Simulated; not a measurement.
A relaxation computed with an electronic-structure code, from input to last step.

```yaml
crystal:
  lattice:
    - [5.1657941273, 0.0, 0.0]
    - [-2.5828970636, 4.473708945, 0.0]
    - [0.0, 0.0, 2.8755366938]
  atoms:
    - { symbol: Ti, position: [0.6666666667, 0.3333333333, 0.5] }
    - { symbol: Ti, position: [0.3333333333, 0.6666666667, 0.5] }
    - { symbol: Ti, position: [0.0, 0.0, 0.0] }
    - { symbol: O, position: [0.6108253857, 0.6108253857, 0.0] }
    - { symbol: O, position: [0.3891746143, 0.0, 0.0] }
    - { symbol: O, position: [0.0, 0.3891746143, 0.0] }
basis:
  ecutwfc: 420
kpoints:
  mp_grid: { grid: [12, 12, 12] }
hamiltonian:
  xc: pbe
  hubbard: { sites: [{ species: Ti, l: d, u_eff: 4.0 }] }
scf:
  occupations: { method: gaussian, width: 0.1 }
output:
  forces: true
  stress: true
  eigenvalues: true
relax:
  adjacent_minimum: "off"
  f_tol: 0.008
  max_steps: 40
  cell: { stress_tol: 0.015, fix: [a, b, gamma] }
```

```bash
dft run input.yaml --threads 1 --pin off --max-ram 2560MiB --backend cpu --events-out ev --progress --plain --runs-dir out
```

Theory: DFT PBE+U, scalar-relativistic, plane waves, PAW.

Of 5 frames 4 are shown, positions in Å and forces in eV/Å; the SCF threshold varies from step to step. Steps run on the plane waves of an earlier cell, with a Pulay correction in the pressure. The basis is chosen afresh for the last frame, the zero of the energies, and at times for earlier ones too; energy and pressure step there, also at an unchanged geometry.

```xyz
6
Lattice="5.1658 0.0000 0.0000 -2.5829 4.4737 0.0000 0.0000 0.0000 2.8755" Properties=species:S:1:pos:R:3:forces:R:3 pbc="T T T" step=1 free_energy_over_end_meV_per_atom=0.16 pressure_GPa=-4.97
Ti    2.5829    1.4912    1.4378    0.0000    0.0000    0.0000
Ti    0.0000    2.9825    1.4378    0.0000    0.0000    0.0000
Ti    0.0000    0.0000    0.0000    0.0000    0.0000    0.0000
O     1.5777    2.7327    0.0000    0.0423    0.0732    0.0000
O     2.0104    0.0000    0.0000   -0.0845    0.0000    0.0000
O    -1.0052    1.7411    0.0000    0.0423   -0.0732    0.0000
6
Lattice="5.1658 0.0000 0.0000 -2.5829 4.4737 0.0000 0.0000 0.0000 2.8725" Properties=species:S:1:pos:R:3:forces:R:3 pbc="T T T" step=2 free_energy_over_end_meV_per_atom=0.01 pressure_GPa=-4.69
Ti    2.5829    1.4912    1.4362    0.0000    0.0000    0.0000
Ti    0.0000    2.9825    1.4362    0.0000    0.0000    0.0000
Ti    0.0000    0.0000    0.0000    0.0000    0.0000    0.0000
O     1.5795    2.7357    0.0000    0.0219    0.0380    0.0000
O     2.0069    0.0000    0.0000   -0.0438    0.0000    0.0000
O    -1.0034    1.7380    0.0000    0.0219   -0.0380    0.0000
6
Lattice="5.1658 0.0000 0.0000 -2.5829 4.4737 0.0000 0.0000 0.0000 2.8738" Properties=species:S:1:pos:R:3:forces:R:3 pbc="T T T" step=3 free_energy_over_end_meV_per_atom=-0.02 pressure_GPa=-4.69
Ti    2.5829    1.4912    1.4369    0.0000    0.0000    0.0000
Ti    0.0000    2.9825    1.4369    0.0000    0.0000    0.0000
Ti    0.0000    0.0000    0.0000    0.0000    0.0000    0.0000
O     1.5813    2.7389    0.0000    0.0009    0.0015    0.0000
O     2.0032    0.0000    0.0000   -0.0017    0.0000    0.0000
O    -1.0016    1.7348    0.0000    0.0009   -0.0015    0.0000
6
Lattice="5.1658 0.0000 0.0000 -2.5829 4.4737 0.0000 0.0000 0.0000 2.8743" Properties=species:S:1:pos:R:3:forces:R:3 pbc="T T T" step=5 free_energy_over_end_meV_per_atom=0.00 pressure_GPa=-4.72
Ti    2.5829    1.4912    1.4371    0.0000    0.0000    0.0000
Ti    0.0000    2.9825    1.4371    0.0000    0.0000    0.0000
Ti    0.0000    0.0000    0.0000    0.0000    0.0000    0.0000
O     1.5814    2.7390    0.0000    0.0000    0.0000    0.0000
O     2.0030    0.0000    0.0000    0.0000    0.0000    0.0000
O    -1.0015    1.7347    0.0000    0.0000    0.0000    0.0000
```

Time: 2.6 min on 1 thread of Arm Neoverse V2, on a shared host, peak memory 0.66 GiB.

Spin polarisation was left out, and a magnetic state may lie lower.